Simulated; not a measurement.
Input and command of a plane-wave DFT calculation:

```yaml
crystal:
  lattice:
    - [6.0624807897, -3.5001749159, 6.6411715153]
    - [0.0, 7.0003498318, 6.6411715153]
    - [-6.0624807897, -3.5001749159, 6.6411715153]
  atoms:
    - { symbol: Al, position: [0.222453929, 0.222453929, 0.5557872623] }
    - { symbol: Al, position: [0.8891205957, 0.5557872623, 0.5557872623] }
    - { symbol: Al, position: [0.5557872623, 0.222453929, 0.222453929] }
    - { symbol: Al, position: [0.8851709389, 0.2162406369, 0.8900426993] }
    - { symbol: Al, position: [0.222453929, 0.5557872623, 0.222453929] }
    - { symbol: Al, position: [0.5557872623, 0.8891205957, 0.5557872623] }
    - { symbol: Al, position: [0.888575399, 0.8852518875, 0.223042256] }
    - { symbol: Al, position: [0.5557872623, 0.5557872623, 0.8891205957] }
    - { symbol: Al, position: [0.2169676248, 0.8993950133, 0.887418623] }
    - { symbol: Al, position: [0.6113428179, 0.2780094846, 0.6113428179] }
    - { symbol: Al, position: [0.2780094846, 0.6113428179, 0.6113428179] }
    - { symbol: Al, position: [0.9446761512, 0.2780094846, 0.2780094846] }
    - { symbol: Al, position: [0.2780094846, 0.2780094846, 0.9446761512] }
    - { symbol: Al, position: [0.6113428179, 0.6113428179, 0.2780094846] }
    - { symbol: Al, position: [0.9446761512, 0.9446761512, 0.6113428179] }
    - { symbol: Al, position: [0.2780094846, 0.9446761512, 0.2780094846] }
    - { symbol: Al, position: [0.9446761512, 0.6113428179, 0.9446761512] }
    - { symbol: Al, position: [0.6113428179, 0.9446761512, 0.9446761512] }
    - { symbol: As, position: [0.3473238488, 0.3473238488, 0.6806571821] }
    - { symbol: As, position: [0.0139905154, 0.6806571821, 0.6806571821] }
    - { symbol: As, position: [0.6806571821, 0.3473238488, 0.3473238488] }
    - { symbol: As, position: [0.0192492937, 0.3516980613, 0.0064573141] }
    - { symbol: As, position: [0.3473238488, 0.6806571821, 0.3473238488] }
    - { symbol: As, position: [0.6806571821, 0.0139905154, 0.6806571821] }
    - { symbol: As, position: [0.0129292919, 0.0221379046, 0.3433179466] }
    - { symbol: As, position: [0.6806571821, 0.6806571821, 0.0139905154] }
    - { symbol: As, position: [0.3460840093, 0.0155747424, 0.0098704445] }
    - { symbol: As, position: [0.7362127377, 0.4028794043, 0.7362127377] }
    - { symbol: As, position: [0.4028794043, 0.7362127377, 0.7362127377] }
    - { symbol: As, position: [0.069546071, 0.4028794043, 0.4028794043] }
    - { symbol: As, position: [0.4028794043, 0.4028794043, 0.069546071] }
    - { symbol: As, position: [0.7362127377, 0.7362127377, 0.4028794043] }
    - { symbol: As, position: [0.0736832985, 0.0757580189, 0.735834778] }
    - { symbol: As, position: [0.4028794043, 0.069546071, 0.4028794043] }
    - { symbol: As, position: [0.0698029792, 0.732087518, 0.0711340415] }
    - { symbol: As, position: [0.7389172359, 0.0741017397, 0.0672749204] }
    - { symbol: Cu, position: [0.0607854533, 0.0582801145, 0.0605591781], spin: 2.0 }
  host:
    lattice:
      - [4.0416538598, 0.0, 0.0]
      - [-2.0208269299, 3.5001749159, 0.0]
      - [0.0, 0.0, 6.6411715153]
    atoms:
      - { symbol: Al, position: [0.3333333333, 0.6666666667, 0.0006951204] }
      - { symbol: Al, position: [0.6666666667, 0.3333333333, 0.5006951204] }
      - { symbol: As, position: [0.3333333333, 0.6666666667, 0.3753048796] }
      - { symbol: As, position: [0.6666666667, 0.3333333333, 0.8753048796] }
basis:
  ecutwfc: 420
  xc_grid: 2
kpoints:
  mp_grid: { grid: [2, 2, 2], shift: [0.5, 0.5, 0.5] }
hamiltonian:
  xc: pbe
scf:
  occupations: { method: gaussian, width: 0.01 }
output:
  forces: true
  stress: false
  eigenvalues: true
  populations: true
  charged_corrections:
    defect_position: [0.05952381, 0.05952381, 0.05952381]
    epsilon: [[11.2462, 0.0, 0.0], [0.0, 11.2462, 0.0], [0.0, 0.0, 12.0316]]
  write_density: true
  write_potential: true
  elf: true
  volumetric_format: npy
magnetization:
  spin_polarized: true
relax:
  adjacent_minimum: "off"
  f_tol: 0.025
  max_steps: 45
```

```bash
dft run input.yaml --threads 4 --pin off --max-ram 10240MiB --backend cpu --events-out ev --progress --plain --runs-dir out
```

Processor: Intel(R) Xeon(R) Platinum 8488C (Sapphire Rapids), 4 threads, on a host shared with other jobs.

Task: Estimate time, memory and problem size.

Result: About 4.2 min on 4 threads of Intel(R) Xeon(R) Platinum 8488C (Sapphire Rapids) (shared host), peak memory 3.8 GiB. It solves 210 bands at 4 k points (the mesh reduced by symmetry) with about 16469 plane waves, in 45 SCF iterations over 5 ionic steps.
